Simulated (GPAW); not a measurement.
Wanted: an ASE script for a GPAW 26.7.0 run.

* Task: single point
* Functional: PBE
* Potentials or basis: GPAW PAW data sets (gpaw-data 1.2.1)
* Cutoff: 800 eV
* Basis: pw
* k mesh: 8 × 8 × 8
* Occupations: gaussian, width 0.023 eV
* Spin: no spin polarisation
* Maxiter: 150

The structure of LuAs lies in POSCAR:

```
LuAs
1.0
    0.0000000000      2.8381907470      2.8381907470
    2.8381907470      0.0000000000      2.8381907470
    2.8381907470      2.8381907470      0.0000000000
Lu As
1 1
Direct
    0.5000000000      0.5000000000      0.5000000000
    0.0000000000      0.0000000000      0.0000000000
```

The cell is a database's computed one.

The input as run:

run.py

```python
from ase.dft.bandgap import bandgap
from ase.io import read, write
from ase.units import Bohr, GPa
from gpaw import GPAW, PW
from gpaw.elf import elf_from_dft_calculation

atoms = read('POSCAR')

calc = GPAW(mode=PW(800),
            xc='PBE',
            kpts={'size': (8, 8, 8), 'gamma': True},
            occupations={'name': 'methfessel-paxton', 'order': 0, 'width': 0.023},
            nbands=29,
            convergence={'density': 1e-05, 'energy': 1e-05},
            maxiter=150,
            txt='gpaw.txt')
atoms.calc = calc
energy = atoms.get_potential_energy()
forces = atoms.get_forces()
stress = atoms.get_stress()
calc.write('gs.gpw')
write('result.traj', atoms)
print(f'Energy: {energy:.6f} eV')
print('Forces (eV/A):')
print(forces.round(4))
print('Stress (GPa):', (stress / GPa).round(3))
print('Fermi level:', round(calc.get_fermi_level(), 4), 'eV')
print(f'Gap: {bandgap(calc)[0]:.4f} eV, direct: {bandgap(calc, direct=True)[0]:.4f} eV')

# fields on the real-space grid
write('density.cube', atoms, data=calc.get_pseudo_density() * Bohr**3)
write('potential.cube', atoms, data=calc.get_electrostatic_potential())
write('elf.cube', atoms, data=elf_from_dft_calculation(calc).data)
```

Potentials or basis: GPAW PAW data sets (gpaw-data 1.2.1), pw.

The run is started by

```console
$ OMP_NUM_THREADS=1 python run.py
```

It gave:

The pressure is 1.0 GPa and the band gap on the k mesh is none (metal or under the smearing width).

Caveat: one-centre terms of the f shell are cut off.

It took 44 s on 1 thread of Arm Neoverse V1 (shared host), peak memory 0.22 GiB.
